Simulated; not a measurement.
# KNbO3: the cost of one run

Computed, not measured: unnamed code, DFT, r2SCAN, no spin polarisation, plane waves, PAW.

## (1) Geometry

The structure is orthorhombic, space group Amm2 (No. 38). Conventional cell: a = 3.968 Å, b = 5.692 Å, c = 5.715 Å, α = 90.00°, β = 90.00°, γ = 90.00°. Nb (site symmetry mm2) is surrounded by 6 O at 1.86 to 2.18 Å. K (site symmetry mm2) has 12 O at 2.79 to 2.88 Å as nearest neighbours. O (site symmetry mm2) has 2 Nb at 1.99 Å and 4 K at 2.83 to 2.88 Å as nearest neighbours. O (site symmetry m) is surrounded by 2 Nb at 1.86 to 2.18 Å.

Its coordinates follow in the input file.

It starts from an earlier solution of the starting cell (checkpoint.read).

## (2) The walk to rest

Contents of input.yaml:

```yaml
crystal:
  lattice:
    - [-2.846203, 0.0, 2.857694]
    - [0.0, -3.967798, 0.0]
    - [2.846203, 0.0, 2.857694]
  atoms:
    - { symbol: Nb, position: [0.0, 0.0, 0.0] }
    - { symbol: K, position: [0.517, 0.5, 0.517] }
    - { symbol: O, position: [0.021, 0.5, 0.021] }
    - { symbol: O, position: [0.031, 0.0, 0.539] }
    - { symbol: O, position: [0.539, 0.0, 0.031] }
  symmetry: { tolerance: 0.0003 }
kpoints:
  mp_grid: { grid: [6, 6, 6], shift: [0, 0, 0] }
magnetization:
  spin_polarized: false
scf:
  occupations: { method: fermi_dirac }
  lower_state_search: "off"
hamiltonian:
  pseudopotentials: { kind: paw }
  xc: r2scan
basis:
  ecutwfc: 500
  fft_grid_basis: typed
relax:
  max_steps: 40
  cell: { p_target: 0.0 }
  f_tol: 0.03
output:
  forces: true
  stress: true
  eigenvalues: true
  bader: true
  populations: true
  elf: true
  write_potential: true
  volumetric_format: npy
  dos:
    e_range: [-12, 8]
    de: 0.05
    projected: { site_lists: { K: [K], Nb: [Nb], O: [O] } }
  write_density: true
checkpoint:
  read: saved_state
```

Started as:

```sh
$ dft run input.yaml --threads 2 --pin off --max-ram 3584MiB --backend cpu --events-out ev --progress --plain --runs-dir out
```

Q: Estimate wall time and peak memory on 2 threads of an Arm CPU, shared host.

About 3.1 min, with a peak of 0.48 GiB.
